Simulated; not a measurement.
## CsCa2Ta3O10: Coordination and ¹⁷O quadrupole coupling

Cell: a computed structure from the Materials Project (it need not be an observed phase), atoms as given.

Space group P4/mmm (No. 123); a = 3.9506, c = 15.5136 Å.

```csv
site,Wyckoff,site symmetry,x,y,z
Cs,1d,4/mmm,0.5000,0.5000,0.5000
Ca,2h,4mm,0.5000,0.5000,0.8519
Ta4,1a,4/mmm,0.0000,0.0000,0.0000
Ta5,2g,4mm,0.0000,0.0000,0.2754
O7,2g,4mm,0.0000,0.0000,0.6086
O9,4i,2mm.,0.5000,0.0000,0.7512
O13,2f,mmm.,0.0000,0.5000,0.0000
O15,2g,4mm,0.0000,0.0000,0.1270
```

One atom of each set is listed.

Method: Kohn–Sham DFT, PBE, plane waves and PAW, scalar-relativistic, 420 eV cutoff, Γ-centred 5×5×2 k-points, Fermi–Dirac smearing 0.02 eV.

Q(¹⁷O) = -25.58 mb.

Problem. Rank these O sites by |C_Q|, smallest first.
A. O13: 2 Ta at 1.98 Å, angle 180°; also 4 Ca at 3.03 Å
B. O15: 2 Ta at 1.97–2.30 Å, angle 180°; also 4 Ca at 2.81 Å
C. O9: 2 Ta at 2.02 Å, angle 156°; also 2 Ca at 2.52 Å
D. O7: 1 Ta at 1.80 Å; also 4 Cs at 3.26 Å

Solution. B (0.058 MHz, η = 0.00), A (0.692 MHz, η = 0.34), C (2.03 MHz, η = 0.96), D (2.46 MHz, η = 0.00).

An axis of threefold or higher order runs through O15 and O7, so V_zz lies along it and η is zero. Like point charges on the first shell alone (each adding as 1/d³) would give another order (O7 < O15 < O9 < O13): the covalent part of each bond and the atoms beyond the first shell count as well.

The largest force is 0.3 eV/Å, so the atoms aren't at the calculated equilibrium and relaxing them would move these values. Without spin–orbit coupling the gradients at and beside Ta can be off by some per cent, at some sites by more.

The run behind this (16 atoms in its input) took 28 s of wall time on one thread of Arm Neoverse V1. Command: `dft run input.yaml --threads 1 --pin off --max-ram 2560MiB --backend cpu --events-out ev --progress --plain --runs-dir out`. The host was shared, so the time is rough. The program was a development build.
